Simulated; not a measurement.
**GeSe: equation of state with LDA**

GeSe:

```
CELL_PARAMETERS angstrom
0.00000 2.80845 2.80845
2.80845 0.00000 2.80845
2.80845 2.80845 0.00000
ATOMIC_POSITIONS crystal
Se 0.50000 0.50000 0.50000
Ge 0.00000 0.00000 0.00000
```

Measurements of this composition are mostly on another form, of space group No. 62.

```
Program             : unnamed code
Task                : equation of state
Functional          : LDA
Potentials or basis : all-electron LAPW, scalar-relativistic
Basis error allowed : 0.001 eV/atom
k mesh              : 8 × 8 × 8
Occupations         : fermi-dirac, width 0.05 eV
Spin                : no spin polarisation
```

* Equilibrium volume: 20.99 Å³/atom
* Bulk modulus: 71 GPa
* Pressure derivative of the bulk modulus: 4.4

Energy against volume, from the lowest point:
| volume (Å³/atom) | energy (meV/atom) |
| --- | --- |
| 20.822 | 0.00 |
| 21.265 | 0.46 |
| 21.708 | 4.80 |
| 22.151 | 12.61 |
| 22.594 | 23.52 |
| 23.037 | 37.17 |
| 23.481 | 53.31 |

All runs of the series together: 50 s on 1 thread of Arm Neoverse V1, with other jobs on the host.
